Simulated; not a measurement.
LiPt2 (Fd-3m)

Computed with DFT PBE, scalar-relativistic, plane waves, PAW.

Cutoff 420 eV; k points 8×8×8 on the computed 6-atom cell (Γ-centred); Gaussian smearing, width 0.10 eV; no spin polarisation.

The structure is relaxed at this level of theory with its symmetry kept. Whether it is the stable form of this composition wasn't checked.

Space group Fd-3m:1 (No. 227). a = 7.438 Å, b = 7.438 Å, c = 7.438 Å, α = 90.00°, β = 90.00°, γ = 90.00°
| atom | site | symmetry | x | y | z |
| --- | --- | --- | --- | --- | --- |
| Li | 8a | -43m | 0.5000 | 0.0000 | 0.5000 |
| Pt | 16d | .-3m | 0.1250 | 0.6250 | 0.1250 |

```json
{"Space group": "Fd-3m (No. 227)", "Volume per atom": "17.15 Å³", "Formation energy from the elements' standard states (uncorrected)": "-0.426 eV/atom", "Kohn–Sham band gap": "none (metal)", "Density of states at the Fermi level": "2.25 states/eV per cell", "Löwdin character within 0.5 eV of the Fermi level": "Pt 5d 84 %, Pt 6s 9 %, unprojected 6 %", "Bulk modulus": "136 GPa", "Its pressure derivative": "5.1", "Bader charges (e)": "Li (2 in the cell) 0.89, Pt (4 in the cell) -0.44"}
```

Spin-orbit coupling is left out, which matters for the bands of heavy elements.

Run times: 11 of the runs behind this needed 3.3 to 64 s of wall time each (median 6.4 s), on one thread (processor not recorded). Of these: PBE single point (8 runs), 6.1 to 64 s each; PBE cell relaxation, 48 s. This isn't a like-for-like benchmark. The program was a development build.
